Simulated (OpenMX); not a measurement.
ZnPt:

```xyz
2
Lattice="2.8640 0.0000 0.0000 0.0000 2.8640 0.0000 0.0000 0.0000 3.5100" Properties=species:S:1:pos:R:3 pbc="T T T"
Pt    0.0000    0.0000    0.0000
Zn    1.4320    1.4320    1.7550
```

* Program: OpenMX 3.8.5
* Task: single point
* Functional: PBE
* Potentials or basis: OpenMX 2013 PBE set, Pt7.0-s3p2d2f1, Zn6.0H-s3p2d2, grid cutoff 500 Ry
* k mesh: 9 × 9 × 9
* Occupations: fermi-dirac, width 0.05 eV
* Spin: no spin polarisation

On this cell: pressure 4.3 GPa; largest force under 0.003 eV/Å; band gap on the k mesh none (metal or under the smearing width).

The same run follows on a disturbed copy (atoms moved at random, drawn with an rms of 0.05 Å):

```xyz
2
Lattice="2.8640 0.0000 0.0000 0.0000 2.8640 0.0000 0.0000 0.0000 3.5100" Properties=species:S:1:pos:R:3 pbc="T T T"
Pt   -0.0477    0.0215   -0.0222
Zn    1.3796    1.3924    1.7483
```

Task: What does the disturbed cell give?

Result: The energy (extrapolated to zero smearing) moves by +5.0 meV/atom; pressure 4.7 GPa; largest force 0.325 eV/Å; band gap on the k mesh none (metal or under the smearing width).

Forces in eV/Å, atoms in the order of the input:
```
Pt  -0.026 -0.297  0.128
Zn   0.023  0.287 -0.138
```

Caveats: the basis of atomic orbitals isn't converged, which shifts pressures, moduli and gaps.

Cost: of two timed runs behind this (PBE single point; inputs of 2 atoms), the shorter took 4.7 min of wall time and the longer 4.9 min, on one thread of Intel Xeon Platinum 8488C (Sapphire Rapids). Launch command: `openmx ZnPt.dat -nt 1 > ZnPt.std`. The hosts were shared, so the times are rough.
